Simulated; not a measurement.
## B6P: do energies and stresses tell the same story?

Method: DFT PBEsol, scalar-relativistic, plane waves, PAW.

Settings: cutoff 420 eV, Γ-centred mesh 6×6×6 on the computed 14-atom cell, Gaussian smearing of 0.02 eV; no spin polarisation.

Relaxed cell: R-3m, a = 5.970 Å, b = 5.970 Å, c = 11.789 Å, α = 90.00°, β = 90.00°, γ = 120.00°, 14 atoms in the primitive cell. Whether it is the stable form of this composition wasn't checked.

Energies at zero smearing and pressures from the stress tensor, at volumes with shape and atoms relaxed:
| V (Å³/atom) | E − E(first) (meV/atom) | P (GPa) |
| --- | --- | --- |
| 7.623 | 0.00 | 32.80 |
| 7.883 | -44.91 | 22.81 |
| 8.143 | -74.71 | 14.13 |
| 8.403 | -91.36 | 6.57 |
| 8.663 | -96.55 | -0.01 |
| 8.922 | -91.79 | -5.73 |
| 9.182 | -78.39 | -10.70 |
| 9.529 | -48.98 | -16.33 |

Q: Check P = −dE/dV between neighbouring volumes, and get the bulk modulus from the pressures alone.

A: With 1 eV/Å³ = 160.2 GPa:
```
middle V (Å³/atom)  −ΔE/ΔV (GPa) mean P (GPa)
             7.753        27.691        27.808
             8.013        18.371        18.470
             8.273        10.262        10.348
             8.533         3.204         3.282
             8.792        -2.935        -2.867
             9.052        -8.266        -8.213
             9.356       -13.599       -13.513
```

The two differ by 0.12 GPa at most. The mean of two end pressures misses the average over a step by about ΔV² P″/12, up to 0.12 GPa here; with that taken off 0.01 GPa remains. Around V = 8.663 Å³/atom, the two neighbours give B = −V ΔP/ΔV = 8.663 × 12.30 / 0.520 = 205.0 GPa, against B0 = 204.0 GPa from the Birch–Murnaghan fit of the energies.

Cost: 9 runs of about 6.1 core-minutes in all, on Oxide Virtual Turin-like Processor (Zen 5) (shared hosts).

Energies and stresses describe the same equation of state. The averaged pressure lies slightly above the energy slope in every interval, as expected for a pressure curve that steepens on compression. The small remainder suggests that basis-set incompleteness hardly disturbs the stress at this cutoff, and the bulk modulus from the pressures, 205.0 GPa, supports the fitted 204.0 GPa.

Such stiffness fits the known bonding of boron subphosphide. Multicentre bonds hold the B₁₂ icosahedra together, while directed B–B and B–P bonds, along with P–P pairs, join them into a three-dimensional covalent network. Uniform compression therefore has no soft, weakly bonded gap to close and must shorten or bend strong bonds. The resistance grows as short-range repulsion rises, whereas expansion weakens orbital overlap and softens the lattice. How the strain is shared between the icosahedra and their links can't be read from the total energies and pressures, nor does a high bulk modulus by itself establish high hardness, which also depends on resistance to shear.
